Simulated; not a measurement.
# CaF2: a vibration from a frozen displacement

Theory: DFT LDA, scalar-relativistic, plane waves, PAW. The runs took a 420 eV cutoff, a Γ-centred 8×6×4 mesh and Gaussian smearing (0.05 eV). No spin polarisation. Energies are free energies at this smearing, counted from the undisturbed cell; pressure is positive in compression.

Reference structure (relaxed at this level; this form isn't the usual structure):

```
Ca F
1.0
     3.39099    0.00000    0.00000
     0.00000    4.04540    0.00000
     0.00000    0.00000    5.77515
Ca F
2 4
Direct
  0.00000 0.14416 0.70220
  0.00000 0.85584 0.20220
  0.50000 0.09140 0.97979
  0.00000 0.63299 0.85101
  0.00000 0.36701 0.35101
  0.50000 0.90860 0.47979
```

Atom 3 (F) is moved by x along the Cartesian unit vector (-0.727, -0.409, 0.551); the cell and all other atoms stay fixed. The cell's volume is 79.22 Å³; the moved atoms weigh 18.998 u together and the others 137.151 u.

```
  x (Å)  ΔE (meV/cell) total force on the moved atoms along the move (eV/Å) pressure (GPa)
-0.3000         247.80                                                1.8596          1.6920
-0.2000         102.90                                                1.0818          0.6590
-0.1000          24.88                                                0.5013          0.1103
 0.0000           0.00                                                0.0001         -0.0039
 0.0500           6.34                                               -0.2563          0.0990
 0.1000          26.02                                               -0.5361          0.3129
 0.1500          60.61                                               -0.8555          0.6449
 0.2000         112.53                                               -1.2324          1.1050
 0.2500         185.13                                               -1.6867          1.7069
 0.3000         282.88                                               -2.2420          2.4675
```

Task: What frequency belongs to this motion?

Result: The force constant is k = −dF/dx = 5.089 eV/Å², from the parabola through x = -0.1000, 0 and 0.0500. In every cell the moved atoms swing against the rest, so the mass is μ = m₁m₂/(m₁ + m₂) = 16.687 u, and ν̃ = 521.5 cm⁻¹ × √(|k|/μ) = 288 cm⁻¹. The pattern needn't be a normal mode: ν̃² is then a weighted mean of the squared nonzero frequencies at the zone centre of this cell, taken without macroscopic field, so it lies between the lowest and the highest of them.

Task: How far does the harmonic law reach?

Result: At x = -0.300 Å, kx²/2 = 229.00 meV against the computed 247.80 meV (+8.2 %): the well stiffens in this direction at large amplitude.

Cost: 10 runs of about 5.5 core-minutes in all, on Intel Xeon Processor @ 2.50GHz (Skylake/Cascade Lake) (shared hosts).

The displacement points straight at a neighbouring Ca, so positive x compresses a Ca–F contact head-on. The restoring force is accordingly larger on that side at every matched amplitude, 2.2420 against 1.8596 eV/Å at the extremes. This is the usual asymmetry of an ionic contact, where short-range overlap repulsion rises faster on shortening than the attraction changes on stretching. The opposite direction is no open escape route: it leads the fluoride almost towards another Ca. The well there is slightly softer than harmonic at -0.1000 Å, but stiffens further out as repulsion from that side takes over. A cubic term thus governs the small departures from harmonicity, while even higher-order terms dominate at large amplitude.

The pressure rises for displacement either way, which suggests that the force constant would fall if the cell expanded, as expected for repulsion-controlled ionic motion. That coupling alone doesn't establish the sign of the crystal's thermal expansion, which depends on all phonons across the Brillouin zone.
